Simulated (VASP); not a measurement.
A run of VASP 6.6.1 is set up as follows.

File INCAR:

```
  ALGO = Normal
  EDIFF = 1E-8
  ENCUT = 520
  GGA = PE
  ISIF = 2
  ISMEAR = -1
  LASPH = True
  LCHARG = False
  LEFG = True
  LREAL = False
  LWAVE = False
  NBANDS = 28
  NELM = 100
  PREC = Accurate
  SIGMA = 0.02
```

Contents of KPOINTS:

```
k-points
0
Gamma
  6 6 4
```

The input POSCAR:

```
H4NF
1.0
    4.4076675358      0.0000000000      0.0000000000
   -2.2038337679      3.8171520574      0.0000000000
    0.0000000000      0.0000000000      7.1363207500
H N F
8 2 2
Direct
    0.5378768850      0.0757537700      0.9230716200
    0.5378768850      0.4621231150      0.9230716200
    0.3333333333      0.6666666667      0.2286325000
    0.6666666667      0.3333333333      0.7286325000
    0.4621231150      0.5378768850      0.4230716200
    0.9242462300      0.4621231150      0.9230716200
    0.4621231150      0.9242462300      0.4230716200
    0.0757537700      0.5378768850      0.4230716200
    0.3333333333      0.6666666667      0.3747091000
    0.6666666667      0.3333333333      0.8747091000
    0.3333333333      0.6666666667      0.9976435300
    0.6666666667      0.3333333333      0.4976435300
```

Potentials or basis: VASP PAW PBE potentials, release 64 (H, N, F).

Launch:

```console
$ cat potpaw_PBE.64/H/POTCAR potpaw_PBE.64/N/POTCAR potpaw_PBE.64/F/POTCAR > POTCAR
$ mpirun -np 1 vasp_std > vasp.out
```

**Question.** Estimate the pressure.

**Answer.** 1.9 GPa.

**Question.** What does it give for the band gap on the k mesh?

**Answer.** 6.03 eV, indirect (least direct gap 6.29 eV).

Forces in eV/Å, atoms in the order of the input:
```
H    0.000 -0.270  0.100
H   -0.234  0.135  0.100
H    0.000  0.000 -0.281
H    0.000  0.000 -0.281
H    0.234 -0.135  0.100
H    0.234  0.135  0.100
H    0.000  0.270  0.100
H   -0.234 -0.135  0.100
N    0.000  0.000 -0.017
N    0.000  0.000 -0.017
F    0.000  0.000 -0.002
F    0.000  0.000 -0.002
```

A k mesh can miss the band edges. Expect the measured gap to be larger: semilocal functionals such as PBE lack the derivative discontinuity.

The VASP run behind this (12 atoms in its input) took 49 s of wall time on one MPI rank of Intel Xeon 6975P-C (Granite Rapids). The host was shared with other jobs.
